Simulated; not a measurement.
## Si2Mo: the effect of functional

The system is Si2Mo.

```xyz
3
Lattice="-1.5673 1.5673 3.8503 1.5673 -1.5673 3.8503 1.5673 1.5673 -3.8503" Properties=species:S:1:pos:R:3 pbc="T T T"
Mo    0.0000    0.0000    0.0000
Si    0.0000    0.0000    5.1363
Si    0.0000    0.0000    2.5643
```

The cell isn't the ideal one: volume scaled by 0.94.

Alike in all runs:

```yaml
Program: an electronic-structure code
Task: single point
Potentials_or_basis: all-electron LAPW, scalar-relativistic
Cutoff: 215 eV (chosen from the basis error)
Basis_error_allowed: 0.002 eV/atom
k_mesh: 12 × 12 × 12
Occupations: fermi-dirac, width 0.05 eV
Spin: no spin polarisation
```

```tsv
functional	pressure (GPa)	largest force (eV/Å)
LDA	8.3	0.28
PBEsol	12.3	0.23
r2SCAN	?	?
```

Problem. What does the run with functional r2SCAN give?

Solution. Pressure 14.0 GPa; largest force 0.24 eV/Å.

Cost: 3 timed runs behind this (inputs of 3 atoms) took 14 to 19 s of wall time each, on 2 threads of Intel Xeon Platinum 8488C (Sapphire Rapids). The hosts were shared with other jobs. The program was a development build.
